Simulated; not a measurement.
# NiSe (Sederholmite) (P6_3/mmc): further runs

The runs below take NiSe (Sederholmite) through single point, with PBE.

Everything below comes from runs of the program. Logs are shortened: lines on timing, memory, paths and dates and some standing lists are left out, and cuts for length are marked.

**1. Starting point**

Symmetry: P6_3/mmc, No. 194, hexagonal system. The conventional cell has a = 3.661 Å, b = 3.661 Å, c = 5.356 Å, α = 90.00°, β = 90.00°, γ = 120.00°. Se (site symmetry -6m2) has 6 Ni at 2.50 Å as nearest neighbours. Around Ni (site symmetry -3m) lie 6 Se at 2.50 Å and 2 Ni at 2.68 Å.

**2. Single point, PBE, collinear spin, ferromagnetic start**

input.yaml

```yaml
crystal:
  lattice:
    - [3.6613, 0.0, 0.0]
    - [-1.83065, 3.1707788109, 0.0]
    - [0.0, 0.0, 5.3562]
  atoms:
    - { symbol: Se, position: [0.6666666667, 0.3333333333, 0.75] }
    - { symbol: Se, position: [0.3333333333, 0.6666666667, 0.25] }
    - { symbol: Ni, position: [0.0, 0.0, 0.5], spin: 1.0 }
    - { symbol: Ni, position: [0.0, 0.0, 0.0], spin: 1.0 }
hamiltonian:
  xc: pbe
  pseudopotentials: { kind: paw }
magnetization:
  spin_polarized: true
kpoints:
  mp_grid: { grid: [8, 8, 5] }
scf:
  occupations: { method: gaussian, width: 0.023 }
output:
  forces: true
  stress: true
  eigenvalues: true
```

Potentials or basis: built-in PAW.

Run with:

```bash
> dft run input.yaml --threads 2 --pin off --max-ram 5632MiB --backend cpu --events-out ev --progress --plain --runs-dir out
```

Standard output:

```text
Warning: RAYON_NUM_THREADS=2 ignored (pool sized by the plan → 2); use --threads N
Engine: dft, x86_64-unknown-linux-gnu
Pseudopotentials: kind: paw
Pseudopotential: Se, paw, valence charge 16, recommended cutoff 420 eV (normal), Se.paw
Pseudopotential: Ni, paw, valence charge 18, recommended cutoff 420 eV (normal), Ni.paw
Functional definition: PBE
  parameter kappa = 0.804
  parameter beta = 0.06672455060314922
  exchange = pbe_x(kappa = kappa, mu = beta*pi^2/3)
  correlation = pbe_c(beta = beta)
Crystal: 4 atoms, lattice volume = 62.181 Å³
Basis set: ecut = 420 eV, 1193 PW (Γ), exchange–correlation on 50×50×72 points (8 copies of the dense FFT grid, shifted against one another)
Bands: 42, of which v1, the nominal top of the filled ones, is band 34 counted from 1 (33 counted from 0)
Symmetry: 24 space group operations
Space group: P63/mmc (ITA 194), of the structure as read, at distance tolerance 4.0e-5 Å
Magnetic group: BNS 194.263 (UNI 1493), of the structure as read, at distance tolerance 4.0e-5 Å
k-points: 30 of 320
Non-local potential: Se, projectors of the file, l = 0: 2, l = 1: 2, l = 2: 3, l = 3: 1
Non-local potential: Ni, projectors of the file, l = 0: 3, l = 1: 2, l = 2: 3, l = 3: 1
PAW form: soft (Blöchl's): semilocal exchange-correlation on the pseudo side does not see the compensation charge
PAW one-centre angular grid: Se, 590 points (default); XC on 64 Gauss nodes
PAW one-centre angular grid: Ni, 590 points (default); XC on 64 Gauss nodes
Initial density: superposition of atomic densities (chi_scale 0.1, normalization cell)
Starting moments: Σ|m| = 2 μB on 2 of 4 sites
Initial wavefunctions: pseudopotential atomic-orbital guess
Functional: x = pbe(κ = 0.804, μ = 0.2195149727645171), c = pbe(β = 0.06672455060314922)
iter 1 solved again at ethr=1.78e-3 eV; its pass at ethr=3.10e-3 eV (dr2=1.21e0 eV) is discarded
SCF iter   1: F=—  HF=-22614.704108 eV  |F-HF|=—  |Δ(HF+E_count)|=         —  Δρ=8.90e-2 (↑4.89e-2 ↓8.90e-2)  dr2=1.21e0  dr2_m=2.52e0  M=0.356 μB ∫|m|=0.404 μB  β_m=0.30  ethr=1.78e-3  ⟨swp⟩=1.0  Hψ=11612  notcnv=0
Mixer restart at iter 1: flushing history
preconditioner: auto → Resta (q_TF=auto, 2.769 Å⁻¹)  ε∞=9.9  [insulator: Δε(μ)=0.032 eV  Ē_g=8.948 eV  σ=0.023 eV  W_gap=0.59  n_scr=22 (ndim 8)  ℏωp=26.6 eV  f_vac=0.000  D(μ)=3.20/eV (n_scr^D=22)  ε∞_Penn≈9.9]
spin=Collinear: Resta preconditioning applied to the charge; magnetization (m = ρ↑ − ρ↓) channel mixes plain (no charge-response kernel on spin).
SCF iter   2: F=—  HF=-22616.409391 eV  |F-HF|=—  |Δ(HF+E_count)|=    1.71e0  Δρ=6.83e-2 (↑4.18e-2 ↓6.83e-2)  dr2=7.52e-1  dr2_m=1.62e0  M=0.209 μB ∫|m|=0.270 μB  β_m=0.60  ethr=1.78e-3  ⟨swp⟩=2.0  Hψ=3388  notcnv=0
[... 17 lines left out ...]
SCF converged after 14 iterations
Magnetization: 0.0000 μB (34.0000 up, 34.0000 down)
Absolute magnetization: 0.0000 μB (∫|ρ↑−ρ↓|, with the PAW one-centre terms)
Spin contamination: 0.0000 ħ² per cell (⟨S²⟩ above its minimum at these occupations)
Per-site moments (μB) at R_I (Å): [(1.0236373203458966e-7, 1.0321923353905347), (1.0236373223598076e-7, 1.0321923353905347), (4.7063333479130834e-7, 1.0321923353905347), (4.706333348429226e-7, 1.0321923353905347)]
Free energy (F): -22618.518336 eV
Harris-Foulkes:  -22618.518336 eV  (|F-HF|=4.37e-11)
Internal energy: -22618.517318 eV  (E = F + TS)
E sigma→0 (E₀):  -22618.517827 eV
Entropy (-TS):   -0.001018 eV (-0.255 meV/atom)
Fermi energy:    14.055534 eV
--- Per-component energies (eV) ---
  E_band       = -1324.506447
  E_kinetic    = 803.978564
  E_local      = -12140.001014  (includes V_loc(G=0)·N_el)
  E_nonlocal   = 97.620865
  E_hartree    = 5483.225074
  E_xc         = -376.692104
  E_vxc        = -413.511473  (∫ρ·V_xc dr)
  E_paw        = -7096.557574  (= ΣΔE_a)
  E_vpaw       = -639.044142  (= ΣTr[D̂ρ^β])
  E_aug_tail   = -0.000129  (compensation charges beyond the density's cutoff)
  E_ewald      = -9390.091001
  E_smearing   = -0.001018  (= −TS)
  E_closure    = -0.000000  (closes the sum)
  Σ components = -22618.518336   (vs F -22618.518336, Δ=0.00e0)
--- Forces (eV/Å), atoms counted from 1 ---
  atom   1  Se    -0.00000000    -0.00000000     0.00000000
  atom   2  Se     0.00000000     0.00000000     0.00000000
  atom   3  Ni     0.00000000     0.00000000     0.00000000
  atom   4  Ni     0.00000000    -0.00000000     0.00000000
  max |Σ_I F_I| component: 1.16e-18 eV/Å
--- Stress (GPa, compression-positive) ---
        0.753911      -0.000000      -0.000000
        0.000000       0.753911      -0.000000
       -0.000000      -0.000000      -1.969406
  P = ⅓ Tr σ = -0.1539 GPa (-1.539 kbar)
--- Band table (eV; the first three rows and the last of 60) ---
  k-point 0 ↑: bands = ["-89.0792", "-89.0750", "-49.5206", "-49.5059", "-49.5059", "-49.5010", "-49.5010", "-49.4677", "-34.5009", "-34.5009", "-34.5006", "-34.5006", "-34.4967", "-34.4967", "-34.4941", "-34.4941", "-34.4914", "-34.4911", "-1.5463", "0.7095", "6.8407", "9.6164", "9.6164", "11.1714", "11.7960", "11.7960", "12.0361", "12.0361", "12.7696", "12.7696", "12.7783", "12.7783", "13.8058", "14.0313", "15.5819", "15.5819", "17.0663", "17.3555", "20.4660", "20.4660", "23.8027", "23.8027"]
  k-point 1 ↑: bands = ["-89.0788", "-89.0754", "-49.5155", "-49.5054", "-49.5054", "-49.5015", "-49.5015", "-49.4728", "-34.5009", "-34.5009", "-34.5007", "-34.5007", "-34.4964", "-34.4964", "-34.4943", "-34.4943", "-34.4914", "-34.4912", "-1.3932", "0.3842", "7.4195", "9.7441", "9.7441", "11.1862", "11.4634", "11.4634", "11.8674", "11.8674", "12.5426", "12.5426", "13.1328", "13.5016", "13.5387", "13.5387", "15.4612", "15.4612", "17.4551", "18.1295", "20.4594", "20.4594", "22.4805", "22.4805"]
  k-point 2 ↑: bands = ["-89.0777", "-89.0764", "-49.5042", "-49.5042", "-49.5027", "-49.5027", "-49.5023", "-49.4860", "-34.5008", "-34.5008", "-34.5008", "-34.5008", "-34.4957", "-34.4957", "-34.4950", "-34.4950", "-34.4913", "-34.4912", "-0.9532", "-0.2987", "8.8247", "10.1187", "10.1187", "10.4623", "10.7123", "10.7123", "12.0611", "12.0611", "12.3159", "12.3159", "12.4425", "12.8855", "14.4020", "14.4020", "15.0737", "15.0737", "18.3095", "18.8337", "20.6386", "20.6386", "21.2828", "21.2828"]
  k-point 29 ↓: bands = ["-89.0777", "-89.0764", "-49.5054", "-49.5050", "-49.5038", "-49.5035", "-49.5022", "-49.4859", "-34.5004", "-34.5003", "-34.5000", "-34.4999", "-34.4962", "-34.4958", "-34.4957", "-34.4951", "-34.4905", "-34.4905", "0.4619", "0.5318", "7.4519", "7.8115", "8.4103", "8.9563", "10.4103", "10.4383", "12.1021", "12.2912", "12.3368", "12.4964", "12.6295", "12.7096", "12.9011", "13.1058", "15.1216", "15.5110", "18.8607", "19.8163", "20.1228", "20.9565", "22.2508", "23.0534"]
```

Run time: 8.1 s. Hardware: 2 threads of Intel Xeon Platinum 8175M at 2.50GHz (Skylake/Cascade Lake), shared host; peak memory 0.51 GiB.

What came out:

```
Free energy            : -22618.5183 eV
Pressure               : -0.2 GPa
Band gap on the k mesh : none (metal or under the smearing width)
Net moment             : 0.00 μB per cell
Absolute moment        : 0.00 μB per cell
```

Levels at points of the mesh, in eV from the Fermi level:
Spin up:
```csv
k point,band 32,band 33,band 34,band 35,band 36,band 37
"(0.00, 0.00, 0.00)",-1.28,-0.25,-0.02,1.53,1.53,3.01
"(0.00, -0.50, 0.00)",-1.27,-1.22,-0.87,0.61,1.76,4.25
```
Spin down:
| k point | band 30 | band 31 | band 32 | band 33 | band 34 | band 35 | band 36 | band 37 | band 38 | band 39 |
| --- | --- | --- | --- | --- | --- | --- | --- | --- | --- | --- |
| (0.00, 0.00, 0.00) | -1.29 | -1.28 | -1.28 | -0.25 | -0.02 | 1.53 | 1.53 | 3.01 | 3.30 | 6.41 |
| (0.00, -0.50, 0.00) | -1.62 | -1.49 | -1.27 | -1.22 | -0.87 | 0.61 | 1.76 | 4.25 | 4.32 | 4.90 |

Caveat: the starting moments weren't kept. With open d or f shells a metallic result of PBE can be an artefact of self-interaction; +U or a hybrid may open a gap.

**3. Single point, PBE, collinear spin, ferromagnetic start**

Edit input.yaml of step 2 so:

```diff
@@ -18,3 +18,3 @@
 scf:
-  occupations: { method: gaussian, width: 0.023 }
+  occupations: { method: gaussian, width: 0.024 }
 output:
```

Potentials or basis: built-in PAW.

Run with:

```bash
> dft run input.yaml --threads 2 --pin off --max-ram 5632MiB --backend cpu --events-out ev --progress --plain --runs-dir out
```

Run time: 7.8 s. Hardware: 2 threads of Intel Xeon Platinum 8175M at 2.50GHz (Skylake/Cascade Lake), shared host; peak memory 0.51 GiB.

It converged, with:

| Property | Result |
| --- | --- |
| Free energy | -22618.5184 eV |
| Pressure | -0.2 GPa |
| Band gap on the k mesh | none (metal or under the smearing width) |
| Net moment | 0.00 μB per cell |
| Absolute moment | 0.00 μB per cell |

Stress tensor (GPa, compression positive):
```
 0.75  0.00  0.00
 0.00  0.75  0.00
 0.00  0.00 -1.97
```

Levels at points of the mesh, in eV from the Fermi level:
Spin up:
```tsv
k point	band 32	band 33	band 34	band 35	band 36	band 37
(0.00, 0.00, 0.00)	-1.28	-0.25	-0.02	1.53	1.53	3.01
(0.00, -0.50, 0.00)	-1.27	-1.22	-0.87	0.61	1.76	4.25
```
Spin down:
```csv
k point,band 31,band 32,band 33,band 34,band 35,band 36,band 37,band 38
"(0.00, 0.00, 0.00)",-1.28,-1.28,-0.25,-0.02,1.53,1.53,3.01,3.30
"(0.00, -0.50, 0.00)",-1.49,-1.27,-1.22,-0.87,0.61,1.76,4.25,4.32
```

Caveat: the starting moments weren't kept. With open d or f shells a metallic result of PBE can be an artefact of self-interaction; +U or a hybrid may open a gap.
